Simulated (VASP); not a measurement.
Input of a VASP 6.6.1 run:

File POSCAR:

```
MgO                                     
1.0
   -4.2449620000      4.2449620000     -4.2449620000
    4.2449620000      4.2449620000      4.2449620000
    4.2449620000     -4.2449620000     -4.2449620000
  Mg              O             
    15    15
Direct
     0.2451982104216357    0.9900849348573965    0.7460789451411816
     0.9970843364145560    0.2518800760719453    0.7468063330881151
     0.5002882089817268    0.0009515027858886    0.5013143745612140
     0.7558810406746796    0.5007997438731346    0.7460845324132566
     0.2457257286038050    0.2523617909445454    0.4981854151270194
     0.4948643475834358    0.7495939811826287    0.7468246340422295
     0.7556990671448375    0.0113614973624366    0.2566993648485613
     0.5117041570886348    0.2572362179240433    0.2561137863808864
     0.7552821686820410    0.7441671131245111    0.4995064066773501
     0.0006219270085120    0.0009245517355279    0.0015713186705857
     0.2452287188050645    0.5008962382031346    0.2567456840619859
     0.9987030183424060    0.7442017360652015    0.2560751332384565
     0.7553103569826273    0.2574644106598739    0.0127669596822478
     0.4949651974224197    0.5007209859184300    0.9957986335795259
     0.2457580030170401    0.7490196092960727    0.9948911962722333
     0.0005358877163966    0.7645172379680273    0.7651773239588441
     0.5022485387755142    0.5010648346175945    0.4999404382539352
     0.7507501855366819    0.0011647190577777    0.7519934087418657
     0.2643514994029721    0.7645997921988346    0.5014735377674144
     0.5007831785965076    0.2498666966725444    0.7505479344085436
     0.9988449435022569    0.9976461749524488    0.4999734813587602
     0.7338307990133269    0.5007442711767300    0.2347024865973787
     0.5004870945001529    0.7520520451690814    0.2526860764760976
     0.7367668397597076    0.2370351601500519    0.5014517874635521
     0.9989860645435716    0.5008736999891591    0.0027054849087792
     0.2506724439742670    0.0010953419282323    0.2519058159152919
     0.0005400248582005    0.2371562239518354    0.2377743099104595
     0.7519642137275770    0.7523305411948943    0.0017470779015095
     0.5017832007590675    0.0037083314968828    0.0027593973315421
     0.2493679081603697    0.2496498194711349    0.0016979612211765
```

INCAR.step1

```
PREC = Normal
ENCUT = 400
EDIFF = 1E-5
ISMEAR = 0
SIGMA = 0.01
LREAL = Auto
LASPH = T
NELM = 80
ALGO = Normal
ISIF = 2
LWAVE = T
LCHARG = F
NBANDS = 81
ICORELEVEL = 1
NELECT = 122.0
GGA = PE
```

INCAR.step2

```
PREC = Normal
ENCUT = 400
EDIFF = 1E-6
ISMEAR = 0
SIGMA = 0.01
LREAL = Auto
LASPH = T
NELM = 80
ALGO = Normal
ISIF = 2
LWAVE = F
LCHARG = F
GGA = PE
LHFCALC = T
HFSCREEN = 0.2
PRECFOCK = Fast
NBANDS = 81
ICORELEVEL = 1
NELECT = 122.0
ISTART = 1
```

File KPOINTS:

```
Automatic mesh
0
Gamma
  1 1 1
```

Potentials or basis: VASP PAW PBE potentials, release 64 (Mg, O).

Command:

```sh
$ cat potpaw_PBE.64/Mg/POTCAR potpaw_PBE.64/O/POTCAR > POTCAR
$ cp INCAR.step1 INCAR
$ mpirun -np 8 vasp_gam > vasp.out
$ cp INCAR.step2 INCAR
$ mpirun -np 8 vasp_gam > vasp.out
```

Problem. What does it give for the band gap on the k mesh?

Solution. 4.71 eV, direct.

Problem. Estimate the largest force.

Solution. 0.512 eV/Å.

Core levels (eV, on the scale of the bands):
```
atom                          levels
1 Mg  1s -1250.0, 2s -70.4, 2p -37.2
2 Mg  1s -1250.1, 2s -70.5, 2p -37.3
3 Mg  1s -1249.1, 2s -69.6, 2p -36.4
4 Mg  1s -1250.0, 2s -70.4, 2p -37.2
5 Mg  1s -1250.1, 2s -70.5, 2p -37.3
6 Mg  1s -1250.1, 2s -70.5, 2p -37.3
```

Caveat: the cell is charged against a uniform background, so pressure and absolute levels hang on convention; the PAW data sets were made with another functional, which shifts forces and pressure a little.

Timing: the HSE06 single point behind this (30 atoms in its input) needed 39 s on 8 MPI ranks of Intel Xeon Platinum 8259CL (Skylake/Cascade Lake). The host was shared, so the time is rough.
